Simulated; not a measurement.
# Sr as a strained film

Level of theory: DFT PBEsol, scalar-relativistic, plane waves, PAW. Run with 420 eV cutoff, 12×12×8 k-mesh, Gaussian smearing of 0.10 eV, no spin polarisation.

Starting point, cell and atoms relaxed:

```xyz
2
Lattice="4.1945 0.0000 0.0000 -2.0973 3.6326 0.0000 0.0000 0.0000 6.8785" Properties=species:S:1:pos:R:3 pbc="T T T"
Sr    0.0000    2.4217    1.7196
Sr    2.0973    1.2109    5.1589
```

The a-b plane is strained alike in both directions, as on a substrate, while c and the atoms relax within the symmetry that the strain leaves. Stress is positive in compression; energies are free energies at the smearing used, per atom. In a metal the modulus and the response of c depend on the k mesh and the smearing, and in simple metals such as Al they can be off by tens of per cent.

| strain (%) | c (Å) | σ in plane (GPa) | ΔE (meV/atom) |
| --- | --- | --- | --- |
| -3.0 | 6.9343 | 1.02 | 9.60 |
| -2.0 | 6.9141 | 0.66 | 4.22 |
| -1.0 | 6.8932 | 0.32 | 1.05 |
| +0.0 | 6.8785 | 0.00 | 0.00 |
| +1.0 | 6.8497 | -0.29 | 0.93 |
| +2.0 | 6.8251 | -0.55 | 3.70 |
| +3.0 | 6.7984 | -0.79 | 8.15 |

Get the biaxial modulus twice, from the stresses and from the energies of the innermost pair.

From stress: M = −Δσ/Δε = (0.32 − (-0.29)) / 0.020 = 30 GPa. Two in-plane directions each store σε/2, so the energy density is Mε²: M = (mean ΔE)/(V ε²) = 0.99 meV / (52.404 Å³ × 0.010²) × 0.16022 GPa Å³/meV = 30 GPa. The two agree.

How well does Mε², with M from the stresses, predict the outermost points?

9.0 meV predicted against 9.6 computed at -3.0 %; 9.0 meV predicted against 8.2 computed at +3.0 %. Compression costs more than stretching, the usual sign of bonds that stiffen as they shorten.

How does c respond, and up to what thickness can a film with 1 % or 2 % misfit stay coherent on a thick substrate?

c answers with ε_c = −0.32 ε. In an isotropic solid that ratio is 2ν/(1 − ν), so ν = r/(2 + r) = 0.14. A film of thickness h stores Mε²h per area, 3.0 mJ/m² per nm at 1 %. The Matthews–Blakeslee balance for pure edge misfit dislocations, h = b/(8πf(1 + ν)) × (ln(h/b) + 1), with b taken as the in-plane vector a = 4.19 Å, solved by iteration, gives 5.2 nm at f = 1 % and 1.8 nm at 2 %. This is an isotropic estimate in which the moduli cancel; the real Burgers vector, glide system, anisotropy and slow kinetics can shift it by a factor of a few, mostly upward.

This form isn't the element's structure at ambient conditions.

Wall times with 2 atoms in the input, where recorded: PBEsol single point, 7.7 s; PBEsol cell relaxation (6 runs), 26 to 36 s each. They ran on one thread of Arm Neoverse V1. Launch command: `dft run input.yaml --threads 1 --pin off --max-ram 2560MiB --backend cpu --events-out ev --progress --plain --runs-dir out`. This isn't a like-for-like benchmark. The hosts were shared with other jobs. The program was a development build.
